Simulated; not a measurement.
Crystal: FeSb.

```xyz
4
Lattice="4.0600 0.0000 0.0000 -2.0300 3.5161 0.0000 0.0000 0.0000 5.1300" Properties=species:S:1:pos:R:3 pbc="T T T"
Sb    2.0300    1.1720    3.8475
Sb    0.0000    2.3440    1.2825
Fe    0.0000    0.0000    2.5650
Fe    0.0000    0.0000    0.0000
```

Base run:

| Quantity | Value |
| --- | --- |
| Program | unnamed code |
| Functional | BLYP |
| Potentials or basis | built-in PAW |
| Cutoff | 420 eV (not typed: the program's choice for these potentials) |
| k mesh | 8 × 8 × 5 |
| Occupations | fermi-dirac, width 0.05 eV |
| Spin | collinear spin, ferromagnetic start |
| Starting moments | [0.0, 0.0, 3.0, 3.0] μB |

Its results: band gap on the k mesh none (metal or under the smearing width); pressure 2.0 GPa; net moment 2.61 μB per cell; site moments Sb -0.06; Fe +1.42 μB.

The run is repeated on the same cell with these changes: functional from BLYP to PBE; occupations from fermi-dirac, width 0.05 eV to gaussian, width 0.029 eV. What comes out?

Band gap on the k mesh none (metal or under the smearing width); pressure -3.7 GPa; net moment 3.08 μB per cell; site moments Sb -0.07; Fe +1.66 μB.

Caveats: only a ferromagnetic start was run, and an antiferromagnetic order may lie lower in energy; spin-orbit coupling is left out, which moves the levels of the heavy elements (some runs); the PAW data sets come from PBE, with cores solved anew for the run's functional, which leaves a small shift of forces and pressure (some runs).

Wall time of the runs with 4 atoms in the input: BLYP band structure, 7.2 s on 2 threads of AMD EPYC 9R45 (Zen 5); PBE single point, 10 s on 2 threads of Intel Xeon Platinum 8375C (Ice Lake). Launch command: `dft run input.yaml --threads 2 --pin off --max-ram 5632MiB --backend cpu --events-out ev --progress --plain --runs-dir out`. This isn't a like-for-like benchmark. The hosts were shared, and the program was a development build.
